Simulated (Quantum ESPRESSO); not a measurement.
MnAu under changes of volume

One of the cells (16.827 Å³/atom); the others are scaled copies at fixed shape and fractional positions:

```xyz
2
Lattice="3.1887 0.0000 0.0000 0.0000 3.1887 0.0000 0.0000 0.0000 3.3099" Properties=species:S:1:pos:R:3 pbc="T T T"
Au    0.0000    0.0000    0.0000
Mn    1.5944    1.5944    1.6549
```

The cell comes from a database or a generator and needn't be the stable form of this composition.

* Program: Quantum ESPRESSO 7.5
* Functional: LDA
* Potentials or basis: GBRV 1.5 LDA
* Cutoff: 612 eV
* Density cutoff: 4898 eV
* k mesh: 8 × 8 × 8
* Occupations: fermi-dirac, width 0.05 eV
* Spin: collinear spin, ferromagnetic start
* Starting moments: [0.0, 4.0] μB

```csv
volume (Å³/atom),energy over the lowest point (meV/atom),pressure (GPa),moment (μB per cell)
15.818,0.00,-7.7,3.89
16.154,18.35,-10.0,3.92
16.491,41.21,-12.0,3.97
16.827,67.61,-13.5,4.03
17.164,?,?,?
17.500,128.86,-16.0,4.12
17.837,163.31,-17.2,4.16
```

Problem. What does the run at 17.164 Å³/atom give?

Solution. Energy over the lowest point 96.92 meV/atom; pressure -14.8 GPa; moment 4.08 μB per cell.

Worked out: A Birch-Murnaghan fit of order 3 (a polynomial in V^(-2/3)) to the other rows has no minimum within the range. It gives 96.97 meV/atom at 17.164 Å³/atom, against the run's 96.92, and -dE/dV = -14.7 GPa, against -14.8. A parabola through the other rows of the moment, of slope 0.14 μB per Å³/atom there, gives 4.07 μB, against the run's 4.08.

Energies are extrapolated to zero smearing.

Run times: 7 timed runs behind this (LDA single point; inputs of 2 atoms) took 27 to 37 s of wall time each (median 30 s), on 2 MPI ranks of Arm Neoverse V2. Launch command: `OMP_NUM_THREADS=1 mpirun -n 2 pw.x -nk 2 -in pw.in > pw.out`. The hosts were shared with other jobs, which can slow a run.
